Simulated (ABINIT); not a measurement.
# CdO (P6_3mc) in ABINIT: further runs

One crystal, CdO, is run at these levels: PBE, PBEsol; tasks: single point.

Program: ABINIT 10.8.3 (patched build). These are calculated values, not measurements. Logs are shortened: lines on timing, memory, paths and dates and some standing lists are left out, and cuts for length are marked. The log counts tension as positive stress, the text compression.

### Step 1. The crystal as given

Symmetry: P6_3mc, No. 186, hexagonal system. Conventional cell: a = 3.644 Å, b = 3.644 Å, c = 5.728 Å, α = 90.00°, β = 90.00°, γ = 120.00°. Cd (site symmetry 3m) has 4 O at 2.20 to 2.22 Å as nearest neighbours. O (site symmetry 3m) is surrounded by 4 Cd at 2.20 to 2.22 Å.

Measurements of this composition are mostly on another form, of space group No. 225.

### Step 2. Single point, PBE, spin-orbit coupling, no magnetisation

run.abi

```
# Pseudopotentials
pp_dirpath "./"
pseudos "Cd.GGA_PBE-JTH.xml, O.GGA_PBE-JTH.xml"

# Structure
acell 6.8859628442 6.8859628444 10.8252849744
rprim
     1.0000000000     0.0000000000     0.0000000000
    -0.5000000000     0.8660254038     0.0000000000
     0.0000000000     0.0000000000     1.0000000000
ntypat 2
znucl 48 8
natom 4
typat 1 1 2 2
xcart
    -0.0000000002     2.1038035354     5.7208266352
     1.8219473063     1.0519017676     2.8565795802
    -0.0000000002     2.1038035354     2.2125648577
     1.8219473063     1.0519017676     5.0768119127 Angstrom

# Plane-wave basis
ecut 517.016339 eV
pawecutdg 38.0
pawxcdev 0

# k points
kptopt 4
ngkpt 6 6 4
nshiftk 1
shiftk 0.0 0.0 0.0

# Exchange and correlation
ixc 11

# Bands and occupations
nband 44
occopt 3
tsmear 0.05 eV

# Spin
nspinor 2
nspden 1
pawspnorb 1

# SCF cycle
nstep 100
tolvrs 1.0e-9

# Output
iomode 3
prtwf 0
prteig 0
prtebands 0
enunit 1
prtden 1
prtvha 1
prtvclmb 1
prtpot 1
```

Potentials or basis: JTH PAW PBE v2.0.

Launch:

```
$ abinit run.abi > log 2>&1
```

run.abo:

```text
.Version 10.8.3 of ABINIT
 Symmetries : space group P6_3 (#173); Bravais hP (primitive hexag.)
================================================================================
 Values of the parameters that define the memory need of the present run
     intxc =       0    ionmov =       0      iscf =      17    lmnmax =      18
     lnmax =       6     mgfft =      45  mpssoang =       3    mqgrid =    3004
     natom =       4  nloc_mem =       2    nspden =       1   nspinor =       2
    nsppol =       1      nsym =       6    n1xccc =       1    ntypat =       2
    occopt =       3   xclevel =       2
       mpw =        1788          nfft =       40500          nkpt =          32
 PAW method is used; the additional fine FFT grid is defined by:
   mgfftf=        64    nfftf =    102400
================================================================================
================================================================================

--------------------------------------------------------------------------------
------------- Echo of variables that govern the present computation ------------
--------------------------------------------------------------------------------
 -outvars: echo values of preprocessed input variables --------
            acell      6.8859628442E+00  6.8859628444E+00  1.0825284974E+01 Bohr
              amu      1.12411000E+02  1.59994000E+01
             ecut      1.90000000E+01 Hartree
           enunit           1
              ixc          11
           kptopt           4
         kptrlatt        6    0    0      0    6    0      0    0    4
          kptrlen      4.13157771E+01
            natom           4
            nband          44
            ngfft          30      30      45
          ngfftdg          40      40      64
             nkpt          32
          nspinor           2
            nstep         100
             nsym           6
           ntypat           2
           occopt           3
        pawcpxocc           2
        pawecutdg      3.80000000E+01 Hartree
        pawspnorb           1
         pawxcdev           0
        prtebands           0
           prteig           0
           prtpot           1
         prtvclmb           1
           prtvha           1
            prtwf           0
            rprim      1.0000000000E+00  0.0000000000E+00  0.0000000000E+00
                      -5.0000000000E-01  8.6602540380E-01  0.0000000000E+00
                       0.0000000000E+00  0.0000000000E+00  1.0000000000E+00
          spgroup         173
           tolvrs      1.00000000E-09
           tsmear      1.83746611E-03 Hartree
            typat      1  1  2  2
           useylm           1
[... 177 lines left out ...]
    4     -0.00000000000000    -0.00000000000000     0.00022673129005
 frms,max,avg= 1.3090337E-04 2.2673129E-04   0.000E+00  0.000E+00  6.925E-05 h/b

 cartesian forces (eV/Angstrom) at end:
    1     -0.00000000000000    -0.00000000000000    -0.01165899170380
    2      0.00000000000000     0.00000000000000    -0.01165899170380
    3     -0.00000000000000     0.00000000000000     0.01165899170380
    4     -0.00000000000000    -0.00000000000000     0.01165899170380
 frms,max,avg= 6.7313220E-03 1.1658992E-02   0.000E+00  0.000E+00  3.561E-03 e/A
 length scales=  6.885962844200  6.885962844400 10.825284974400 bohr
              =  3.643894609803  3.643894609909  5.728494106097 angstroms
 Fermi (or HOMO) energy (eV) =   3.53395   Average Vxc (eV)=  -9.62995
 Eigenvalues (   eV  ) for nkpt=  32  k points:
 kpt#   1, nband= 44, wtk=  0.00694, kpt=  0.0000  0.0000  0.0000 (reduced coord)
 -13.36288  -13.36288  -13.07025  -13.07025   -3.72638   -3.72638   -3.63297   -3.63297
  -3.60028   -3.60028   -3.25019   -3.25019   -3.13965   -3.13965   -2.82828   -2.82828
  -2.67339   -2.67339   -2.64377   -2.64377   -2.30772   -2.30772   -2.12082   -2.12082
  -0.44591   -0.44591    2.81618    2.81618    2.87305    2.87305    3.25623    3.25623
   3.39020    3.39020    3.46234    3.46234    3.51064    3.51064    7.49735    7.49735
  10.14677   10.14677   14.88834   14.88866
 prteigrs : prtvol=0 or 1, do not print more k-points.

--- !EnergyTerms
iteration_state     : {dtset: 1, }
comment             : Components of total free energy in Hartree
kinetic             :  4.08892923297965E+01
hartree             :  3.04046629637201E+01
xc                  : -1.22736140360947E+01
Ewald energy        : -9.76932184124033E+01
psp_core            :  4.92805694816180E+00
local_psp           : -9.78424498331128E+01
PAW spherical_terms :  4.18941829673821E+00
internal            : -1.27397851743194E+02
'-kT*entropy'       : -7.67512810217167E-05
total_energy        : -1.27397928494475E+02
total_energy_eV     : -3.46667423920103E+03
...

--- !EnergyTermsDC
iteration_state     : {dtset: 1, }
comment             : '"Double-counting" decomposition of free energy'
band_energy         : -3.27607636361141E+00
Ewald energy        : -9.76932184124033E+01
psp_core            :  4.92805694816180E+00
xc_dc               : -2.72770832061451E+01
PAW spherical_terms : -4.07954071587840E+00
internal            : -1.27397861749876E+02
'-kT*entropy'       : -7.67512810217167E-05
total_energy_dc     : -1.27397938501157E+02
total_energy_dc_eV  : -3.46667451149673E+03
...

--- !EnergyTermsWithPAWCore
iteration_state     : {dtset: 1, }
comment             : 'Components of total free energy, including PAW core contributions'
Total energy        : -1.13398749331711E+04
Total energy DC     : -1.13398749431778E+04
Total energy (eV)   : -3.08573716787637E+05
Total energy DC (eV): -3.08573717059933E+05
...

 Cartesian components of stress tensor (hartree/bohr^3)
  sigma(1 1)= -6.23332634E-05  sigma(3 2)=  0.00000000E+00
  sigma(2 2)= -6.23332645E-05  sigma(3 1)=  0.00000000E+00
  sigma(3 3)= -6.18314562E-05  sigma(2 1)=  1.84854772E-13

-Cartesian components of stress tensor (GPa)         [Pressure=  1.8290E+00 GPa]
- sigma(1 1)= -1.83390793E+00  sigma(3 2)=  0.00000000E+00
- sigma(2 2)= -1.83390796E+00  sigma(3 1)=  0.00000000E+00
- sigma(3 3)= -1.81914425E+00  sigma(2 1)=  5.43861516E-09

== END DATASET(S) ==============================================================
================================================================================

 -outvars: echo values of variables after computation  --------
            acell      6.8859628442E+00  6.8859628444E+00  1.0825284974E+01 Bohr
           etotal     -1.2739793850E+02
            fcart     -3.1282715682E-28 -7.2244337277E-28 -2.2673129005E-04
                       9.3848147046E-28  1.4448867455E-27 -2.2673129005E-04
                      -3.1282715682E-28  7.2244337276E-28  2.2673129005E-04
                      -3.1282715682E-28 -1.4448867455E-27  2.2673129005E-04
            rprim      1.0000000000E+00  0.0000000000E+00  0.0000000000E+00
                      -5.0000000000E-01  8.6602540380E-01  0.0000000000E+00
                       0.0000000000E+00  0.0000000000E+00  1.0000000000E+00
           strten     -6.2333263440E-05 -6.2333264477E-05 -6.1831456222E-05
                       0.0000000000E+00  0.0000000000E+00  1.8485477208E-13
           xangst      5.9033436292E-10  2.1038035350E+00  5.7208266332E+00
                       1.8219473055E+00  1.0519017680E+00  2.8565795802E+00
                       5.9033436292E-10  2.1038035350E+00  2.2125648577E+00
                       1.8219473055E+00  1.0519017680E+00  5.0768119107E+00
             xred      3.3333333367E-01  6.6666666699E-01  9.9866152034E-01
                       6.6666666700E-01  3.3333333366E-01  4.9866152034E-01
                       3.3333333367E-01  6.6666666699E-01  3.8623848026E-01
                       6.6666666700E-01  3.3333333366E-01  8.8623848026E-01
 Calculation completed.
```

Wall time 6.7 min (1 thread of Arm Neoverse V1, shared host); peak memory 0.22 GiB.

What came out:

| Quantity | Value |
| --- | --- |
| Free energy | -3466.6745 eV |
| Largest force | 0.012 eV/Å |
| Band gap on the k mesh | none (metal or under the smearing width) |
| Valence electrons inside the program's atomic spheres | Cd 10.47; O 4.48 |

Forces on the atoms (eV/Å):
```
Cd   0.000  0.000 -0.012
Cd   0.000  0.000 -0.012
O    0.000  0.000  0.012
O    0.000  0.000  0.012
```

Caveat: the cutoff is too short for stress, so the log's stress isn't used.

### Step 3. Single point, PBEsol

run.abi

```
# Pseudopotentials
pp_dirpath "./"
pseudos "Cd.GGA_PBE-JTH.xml, O.GGA_PBE-JTH.xml"

# Structure
acell 3.6438946123 3.6438946124 5.72849411 Angstrom
rprim
     1.0000000000     0.0000000000     0.0000000000
    -0.5000000000     0.8660254038     0.0000000000
     0.0000000000     0.0000000000     1.0000000000
ntypat 2
znucl 48 8
natom 4
typat 1 1 2 2
xred
     0.3333333333     0.6666666667     0.9986615200
     0.6666666667     0.3333333333     0.4986615200
     0.3333333333     0.6666666667     0.3862384800
     0.6666666667     0.3333333333     0.8862384800

# Plane-wave basis
ecut 517.016339 eV
pawecutdg 38.0
pawxcdev 0

# k points
kptopt 1
ngkpt 6 6 4
nshiftk 1
shiftk 0.0 0.0 0.0

# Exchange and correlation
ixc -116133

# Bands and occupations
nband 22
occopt 3
tsmear 0.00183747

# SCF cycle
nstep 100
tolvrs 1.0e-9

# Output
iomode 3
prtwf 0
prtden 0
prteig 0
prtebands 0
enunit 1
prtvol 2
```

Potentials or basis: JTH PAW PBE v2.0.

Launch:

```
$ abinit run.abi > log 2>&1
```

run.abo:

```text
.Version 10.8.3 of ABINIT
 Symmetries : space group P6_3 m c (#186); Bravais hP (primitive hexag.)
================================================================================
 Values of the parameters that define the memory need of the present run
     intxc =       0    ionmov =       0      iscf =      17    lmnmax =      18
     lnmax =       6     mgfft =      45  mpssoang =       3    mqgrid =    3004
     natom =       4  nloc_mem =       2    nspden =       1   nspinor =       1
    nsppol =       1      nsym =      12    n1xccc =       1    ntypat =       2
    occopt =       3   xclevel =       2
       mpw =        1774          nfft =       40500          nkpt =          21
 PAW method is used; the additional fine FFT grid is defined by:
   mgfftf=        64    nfftf =    102400
================================================================================
================================================================================

--------------------------------------------------------------------------------
------------- Echo of variables that govern the present computation ------------
--------------------------------------------------------------------------------
 -outvars: echo values of preprocessed input variables --------
            acell      6.8859628489E+00  6.8859628491E+00  1.0825284982E+01 Bohr
              amu      1.12411000E+02  1.59994000E+01
             ecut      1.90000000E+01 Hartree
           enunit           1
              ixc     -116133
         kptrlatt        6    0    0      0    6    0      0    0    4
          kptrlen      4.13157771E+01
[... 424 lines left out ...]
Total energy DC     : -1.13342267385635E+04
Total energy (eV)   : -3.08420021687757E+05
Total energy DC (eV): -3.08420021582576E+05
...

 Cartesian components of stress tensor (hartree/bohr^3)
  sigma(1 1)=  9.60607848E-05  sigma(3 2)=  0.00000000E+00
  sigma(2 2)=  9.60607838E-05  sigma(3 1)=  0.00000000E+00
  sigma(3 3)=  9.30021767E-05  sigma(2 1)=  1.77171388E-13

-Cartesian components of stress tensor (GPa)         [Pressure= -2.7962E+00 GPa]
- sigma(1 1)=  2.82620586E+00  sigma(3 2)=  0.00000000E+00
- sigma(2 2)=  2.82620583E+00  sigma(3 1)=  0.00000000E+00
- sigma(3 3)=  2.73621851E+00  sigma(2 1)=  5.21256219E-09

== END DATASET(S) ==============================================================
================================================================================

 -outvars: echo values of variables after computation  --------
            acell      6.8859628489E+00  6.8859628491E+00  1.0825284982E+01 Bohr
           etotal     -1.2729757847E+02
            fcart     -4.6924073491E-28 -2.7091626461E-28 -4.9840584767E-05
                      -4.6924073491E-28 -2.7091626461E-28 -4.9840584767E-05
                       1.5641357830E-28  9.0305421537E-29  4.9840584767E-05
                       7.8206789152E-28  4.5152710768E-28  4.9840584767E-05
            rprim      1.0000000000E+00  0.0000000000E+00  0.0000000000E+00
                      -5.0000000000E-01  8.6602540380E-01  0.0000000000E+00
                       0.0000000000E+00  0.0000000000E+00  1.0000000000E+00
           strten      9.6060784772E-05  9.6060783757E-05  9.3002176740E-05
                       0.0000000000E+00  0.0000000000E+00  1.7717138781E-13
           xangst     -3.3333753746E-11  2.1038035354E+00  5.7208266352E+00
                       1.8219473061E+00  1.0519017677E+00  2.8565795802E+00
                      -3.3333753746E-11  2.1038035354E+00  2.2125648577E+00
                       1.8219473061E+00  1.0519017677E+00  5.0768119127E+00
             xred      3.3333333333E-01  6.6666666667E-01  9.9866152000E-01
                       6.6666666667E-01  3.3333333333E-01  4.9866152000E-01
                       3.3333333333E-01  6.6666666667E-01  3.8623848000E-01
                       6.6666666667E-01  3.3333333333E-01  8.8623848000E-01
 Calculation completed.
```

Run time: 88 s. Hardware: 1 thread of Arm Neoverse V2, shared host; peak memory 0.14 GiB.

What came out:

```yaml
Free_energy: -3463.9436 eV
Band_gap_on_the_k_mesh: none (metal or under the smearing width)
Valence_electrons_inside_the_program's_atomic_spheres: Cd 10.47; O 4.45
```

Forces in eV/Å, atoms in the order of the input:
```
Cd   0.000  0.000 -0.003
Cd   0.000  0.000 -0.003
O    0.000  0.000  0.003
O    0.000  0.000  0.003
```

Caveat: the cutoff is too short for stress, so the log's stress isn't used; the PAW data sets were made with another functional, which shifts forces and pressure a little.

### Step 4. Single point, PBEsol (cell squeezed)

run.abi

```
pp_dirpath "./"
pseudos "Cd.GGA_PBE-JTH.xml, O.GGA_PBE-JTH.xml"

acell 3*1.0 Angstrom
rprim
     3.5946467562     0.0000000000     0.0000000000
    -1.7973233781     3.1130554085     0.0000000000
     0.0000000000     0.0000000000     5.6510725367
ntypat 2
znucl 48 8
natom 4
typat 1 1 2 2
xred
     0.3333333333     0.6666666667     0.9986615200
     0.6666666667     0.3333333333     0.4986615200
     0.3333333333     0.6666666667     0.3862384800
     0.6666666667     0.3333333333     0.8862384800
chkprim 0
chksymtnons 0
tolsym 1.0e-6

ecut 19.0
pawecutdg 38.0
pawxcdev 0

kptopt 1
ngkpt 6 6 4
nshiftk 1
shiftk 0.0 0.0 0.0

ixc -116133

nband 22
occopt 3
tsmear 0.00183747

nstep 100
tolvrs 1.0e-9

iomode 3
prtwf 0
prtden 0
prteig 0
prtebands 0
prtvol 2
```

Launch:

```
$ abinit run.abi > log 2>&1
```

Wall time 92 s (1 thread of Arm Neoverse V1, shared host); peak memory 0.14 GiB.

It converged, with:

| Item | Value |
| --- | --- |
| Free energy | -3463.9451 eV |
| Largest force | 0.017 eV/Å |
| Band gap on the k mesh | none (metal or under the smearing width) |
| Valence electrons inside the program's atomic spheres | Cd 10.52; O 4.47 |

Forces on the atoms (eV/Å):
```
Cd   0.000  0.000 -0.017
Cd   0.000  0.000 -0.017
O    0.000  0.000  0.017
O    0.000  0.000  0.017
```

Levels at points of the mesh, in eV from the Fermi level:
```tsv
k point	band 15	band 16	band 17	band 18	band 19	band 20	band 21	band 22
(0.00, 0.00, 0.00)	-0.74	-0.39	-0.17	-0.04	-0.04	3.97	6.61	10.52
(0.50, 0.00, 0.00)	-2.50	-2.05	-1.10	-0.87	4.34	5.60	7.01	7.20
(0.00, 0.00, 0.50)	-0.38	-0.38	-0.38	-0.38	2.20	2.20	8.87	8.93
(0.50, 0.00, 0.50)	-1.42	-1.42	-1.18	-1.18	4.74	4.74	6.66	6.66
```

Caveat: the cutoff is too short for stress, so the log's stress isn't used; the PAW data sets were made with another functional, which shifts forces and pressure a little.

### Step 5. Overview

```tsv
level	spin	cell	gap on the mesh (eV)	largest force (eV/Å)
PBE	SOC, no magnetisation	as given	none	0.01
PBEsol	off	as given	none	-
PBEsol	off	cell squeezed	none	0.02
```

Alike in all rows: task single point; potentials or basis JTH PAW PBE v2.0; k mesh 6 × 6 × 4; cutoff (eV) 517; smearing fermi-dirac 0.05 eV.

Caveats: the PAW data sets were made with another functional, which shifts forces and pressure a little (some runs).

Absolute energies hang on the potentials; compare differences alone.
